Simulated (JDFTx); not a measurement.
Si under changes of volume

One of the cells (20.165 Å³/atom); the others are scaled copies at fixed shape and fractional positions:

```xyz
2
Lattice="0.0000 2.7219 2.7219 2.7219 0.0000 2.7219 2.7219 2.7219 0.0000" Properties=species:S:1:pos:R:3 pbc="T T T"
Si    2.7219    2.7219    2.7219
Si    4.0828    4.0828    4.0828
```

```yaml
Program: JDFTx 1.7.0 (patched build)
Functional: PBE
Potentials_or_basis: PseudoDojo-SR-PBE-0.5-standard
Cutoff: 490 eV
Density_cutoff: 1959 eV
k_mesh: 8 × 8 × 8
Occupations: fermi-dirac, width 0.05 eV
Spin: no spin polarisation
```

| volume (Å³/atom) | energy over the lowest point (meV/atom) | pressure (GPa) | gap on the mesh (eV) |
| --- | --- | --- | --- |
| 18.955 | 34.18 | 7.9 | 0.52 |
| 19.358 | ? | ? | ? |
| 19.761 | 6.57 | 3.2 | 0.59 |
| 20.165 | 0.92 | 1.3 | 0.62 |
| 20.568 | 0.00 | -0.5 | 0.66 |
| 20.971 | 3.33 | -2.1 | 0.69 |
| 21.375 | 10.51 | -3.6 | 0.71 |

Question: What does the run at 19.358 Å³/atom give?

Answer: Energy over the lowest point 17.47 meV/atom; pressure 5.4 GPa; gap on the mesh 0.56 eV.

Worked out: A Birch-Murnaghan fit of order 3 (a polynomial in V^(-2/3)) to the other rows has its minimum at 20.45 Å³/atom with B0 = V·E''(V) = 88 GPa and B' = 4.3. It gives 17.46 meV/atom at 19.358 Å³/atom, against the run's 17.47, and -dE/dV = 5.4 GPa, against 5.4. A straight line through the other rows of the gap, of slope 1.62 eV per unit of ln V, gives 0.56 eV, against the run's 0.56.

Energies are extrapolated to zero smearing.

Caveats: the empty levels aren't tightly converged.

A mesh can miss the band edges.

Run times: 7 timed runs behind this (PBE equation of state; inputs of 2 atoms) needed 7.6 to 8.3 s of wall time each (median 7.8 s), on one thread of Arm Neoverse V2. Launch command: `jdftx -c 1 -i Si.in -o Si.out`. The hosts were shared with other jobs.
